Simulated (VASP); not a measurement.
# MgSe: relaxation of the cell

MgSe, Fm-3m (no. 225), 2 atoms in the cell. PBE; PAW potentials Se_GW, Mg_sv_GW (PBE set).

What the run is for: choice of potentials; Relaxation passes: 2.

## Input

INCAR.step1:
```
SYSTEM = MgSe
ALGO = Normal
EDIFF = 1E-7
EDIFFG = -0.005
EFERMI = MIDGAP
ENCUT = 760
GGA = PE
GGA_COMPAT = .FALSE.
IBRION = 2
ISIF = 3
ISMEAR = 0
LASPH = .TRUE.
LCHARG = .FALSE.
LREAL = .FALSE.
LWAVE = .FALSE.
NELM = 120
NELMIN = 4
NSW = 60
PREC = Accurate
SIGMA = 0.03
```

INCAR.step3, as INCAR.step1 but for:
```
- EDIFFG = -0.005
- IBRION = 2
- ISIF = 3
- NELMIN = 4
- NSW = 60
+ ISIF = 2
```

KPOINTS:
```
k-points
0
Gamma
  7 7 7
```

POSCAR.step1:
```
MgSe
1.0
    0.0000000000      2.7255000000      2.7255000000
    2.7255000000      0.0000000000      2.7255000000
    2.7255000000      2.7255000000      0.0000000000
Se Mg
1 1
Direct
    0.5000000000      0.5000000000      0.5000000000
    0.0000000000      0.0000000000      0.0000000000
```

Commands (each step's output is kept before the next begins):
```
cat potpaw_PBE.64/Se_GW/POTCAR potpaw_PBE.64/Mg_sv_GW/POTCAR > POTCAR
cp INCAR.step1 INCAR
cp POSCAR.step1 POSCAR
mpirun -np 1 vasp_std > vasp.out
cp CONTCAR POSCAR
mpirun -np 1 vasp_std > vasp.out
cp CONTCAR POSCAR
cp INCAR.step3 INCAR
mpirun -np 1 vasp_std > vasp.out
```

## Result

- Volume (A^3): 41.649
- Pressure left (GPa): -0.01
- Ionic steps: 5
- SCF steps in all: 59

Ionic steps (each pass sets up its plane waves anew for its first cell):

| Pass | Step | Energy (eV) | Volume (A^3/atom) | Pressure (GPa) | SCF steps |
|---|---|---|---|---|---|
| 1 | 1 | -21.62631 | 20.2460 | 1.83 | 12 |
| 1 | 2 | -21.63225 | 20.9310 | -0.36 | 10 |
| 1 | 3 | -21.63253 | 20.8074 | 0.01 | 7 |
| 2 | 4 | -21.63452 | 20.8074 | 0.04 | 12 |
| 2 | 5 | -21.63452 | 20.8245 | -0.03 | 6 |

The volume after each pass is 20.8074, 20.8245 A^3/atom.

VASP 6.6.1 took 48 s on 1 core (Intel Xeon 6975P-C (Granite Rapids)), a shared host.
